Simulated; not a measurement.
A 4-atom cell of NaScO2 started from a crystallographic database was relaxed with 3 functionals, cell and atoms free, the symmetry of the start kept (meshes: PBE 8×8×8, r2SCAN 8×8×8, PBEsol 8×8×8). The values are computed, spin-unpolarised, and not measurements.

The PBEsol result:
```
Na Sc O
1.0
     1.57246    0.90786    5.40288
    -1.57246    0.90786    5.40288
     0.00000   -1.81572    5.40288
Na Sc O
1 1 2
Direct
  0.50000 0.50000 0.50000
  0.00000 0.00000 0.00000
  0.26553 0.26553 0.26553
  0.73447 0.73447 0.73447
```

Space group R-3m (No. 166), trigonal; conventional cell a = 3.145 Å, c = 16.209 Å, 11.57 Å³ an atom. Na has 6 O at 2.42 Å; Sc has 6 O at 2.12 Å; O has 3 Sc at 2.12 Å and 3 Na at 2.42 Å.

**Question.** Order the functionals by the relaxed volume, smallest first.
A. r2SCAN
B. PBE
C. PBEsol

**Answer.** C (11.57 Å³/atom), A (11.64 Å³/atom), B (11.98 Å³/atom).

**Question.** How does the cell change with r2SCAN?

**Answer.** a = 3.157 Å, c = 16.185 Å; the volume differs by +0.6 % from PBEsol's. Na is surrounded by 6 O at 2.42 Å; Sc is surrounded by 6 O at 2.13 Å; O is surrounded by 3 Sc at 2.13 Å and 3 Na at 2.42 Å.

**Question.** How does the cell change with PBE?

**Answer.** a = 3.180 Å, c = 16.420 Å; the volume differs by +3.5 % from PBEsol's. Around Na lie 6 O at 2.45 Å; around Sc lie 6 O at 2.14 Å; around O lie 3 Sc at 2.14 Å and 3 Na at 2.45 Å.

**Question.** Held at the r2SCAN cell, what mean stress does PBE find, and does its sign point to its own minimum?

**Answer.** Yes. PBE +3.36 GPa, and its relaxed volume is +2.9 % from r2SCAN's. Compression counts positive, so a positive stress asks for a larger cell.

Wall-clock times with 4 atoms in the input: PBE band structure, 4.2 s; PBE relaxation, 10 s; PBEsol relaxation, 13 s; r2SCAN relaxation, 15 s. They ran on 2 threads (processor not recorded). Launch command: `dft run input.yaml --threads 2 --pin off --max-ram 2211MiB --backend cpu --events-out ev --progress --plain --runs-dir out`. Each time covers all that its run computed. The program was a development build.
